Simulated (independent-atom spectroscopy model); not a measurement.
## HoAg: calculated X-ray and electron spectroscopy data

Density 9.775 g/cm³ (from a cell in the Crystallography Open Database); formula mass 273 g/mol; mass fractions Ho 60.5 %, Ag 39.5 %.

**Photon attenuation.** Computed as the mass-weighted sum of elemental attenuation coefficients from the Elam tables.

```
hν (keV)  μ/ρ (cm²/g)  half-value layer (mm)  photo (%)  coherent (%)  incoherent (%)
    5.07        525.2                0.00135       98.9           1.1             0.0
      10        229.2                0.00309       98.5           1.4             0.0
      15        79.92                0.00887       97.2           2.7             0.1
    80.4        4.760                  0.149       93.7           4.0             2.3
     100        2.692                  0.263       91.1           4.8             4.0
     200       0.4910                   1.44       72.7           7.6            19.7
     268       0.2704                   2.62       59.0           8.0            33.0
     300       0.2212                   3.21       53.1           8.0            38.9
     356       0.1686                   4.21       44.3           7.5            48.2
   661.7      0.08384                   8.46       19.3           4.6            76.1
```

**Electron mean free paths.** Computed with TPP-2M (inelastic) and free-atom Dirac partial waves (elastic, transport); the effective attenuation length for overlayers is L = λ(1 − 0.738 ω) with albedo ω = λ/(λ + λ_tr). The TPP-2M gap parameter is set to 0, which shortens the paths if the solid is an insulator. Both formulas are extrapolated above 2 keV.

TPP-2M valence count per formula unit: 20; free-electron plasmon energy 24.4 eV.

| energy (eV) | inelastic λ (nm) | elastic (nm) | transport (nm) | albedo | attenuation length (nm) |
| --- | --- | --- | --- | --- | --- |
| 200 | 0.581 | 0.399 | 1.59 | 0.268 | 0.466 |
| 700 | 1.26 | 0.748 | 2.76 | 0.313 | 0.968 |
| 864 | 1.47 | 0.828 | 3.37 | 0.303 | 1.14 |
| 1000 | 1.63 | 0.888 | 3.86 | 0.297 | 1.27 |
| 1200 | 1.87 | 0.973 | 4.71 | 0.284 | 1.48 |
| 1410 | 2.11 | 1.05 | 5.62 | 0.273 | 1.69 |
| 2000 | 2.77 | 1.26 | 8.48 | 0.246 | 2.27 |
| 8000 | 8.57 | 2.73 | 56.6 | 0.131 | 7.74 |

**Photoelectron survey.** Simulated survey. Each area is atoms × Dirac-Hartree-Slater cross section × dipole angular factor (unpolarised light) × TPP-2M mean free path, with flat transmission and tabulated elemental binding energies, so there are no chemical shifts. The TPP-2M gap parameter is set to 0, which shortens the paths if the solid is an insulator. At this photon energy non-dipole terms are ignored and TPP-2M is extrapolated. Listed are full shells bound by more than 14 eV, with kinetic energy above 150 eV and area above 1 % of the strongest (a doublet is listed only if both partners pass the cuts on binding and kinetic energy, and then whole if its stronger partner passes 1 %); Auger lines and the 2s levels of N, O and F are left out, and shallow levels are bands in real solids.

Conditions: photon energy 2984.3 eV, 60° between source and analyser.

| binding energy (eV) | assignment | relative intensity |
| --- | --- | --- |
| 24.1 | Ho 5p3/2 | 3.0 |
| 30.8 | Ho 5p1/2 | 1.6 |
| 49.3 | Ho 5s | 1.7 |
| 58.3 | Ag 4p3/2 | 5.9 |
| 63.7 | Ag 4p1/2 | 3.2 |
| 97.0 | Ag 4s | 3.5 |
| 160.0 | Ho 4d | 40.8 |
| 308.2 | Ho 4p3/2 | 21.6 |
| 343.5 | Ho 4p1/2 | 10.9 |
| 368.3 | Ag 3d5/2 | 19.9 |
| 374.0 | Ag 3d3/2 | 13.9 |
| 432.4 | Ho 4s | 9.0 |
| 573.0 | Ag 3p3/2 | 31.5 |
| 603.8 | Ag 3p1/2 | 16.5 |
| 719.0 | Ag 3s | 14.4 |
| 1351.0 | Ho 3d5/2 | 100.0 |
| 1392.0 | Ho 3d3/2 | 70.0 |
| 1741.0 | Ho 3p3/2 | 52.0 |
| 1923.0 | Ho 3p1/2 | 22.0 |
| 2128.0 | Ho 3s | 13.4 |

**X-ray optical constants.** With n = 1 − δ + iβ, δ and β are computed by summing Henke factors over the formula unit; they are rough near edges. The attenuation length counts photoabsorption alone, and no critical angle is given where β exceeds 0.3 δ.

```csv
hν (eV),δ,β,attenuation length (μm),critical angle (°)
91.84,5.895e-02,4.640e-02,0.0232,–
174,1.685e-02,1.258e-02,0.0451,–
181,1.544e-02,1.108e-02,0.0492,–
183.3,1.512e-02,1.072e-02,0.0502,–
524.9,2.593e-03,2.344e-03,0.0802,–
929.7,1.264e-03,5.417e-04,0.196,–
5920,4.604e-05,5.780e-06,2.88,0.550
6403.8,3.921e-05,4.356e-06,3.54,0.507
6820,3.439e-05,3.469e-06,4.17,0.475
```

The total electron density is 2.46 per Å³.
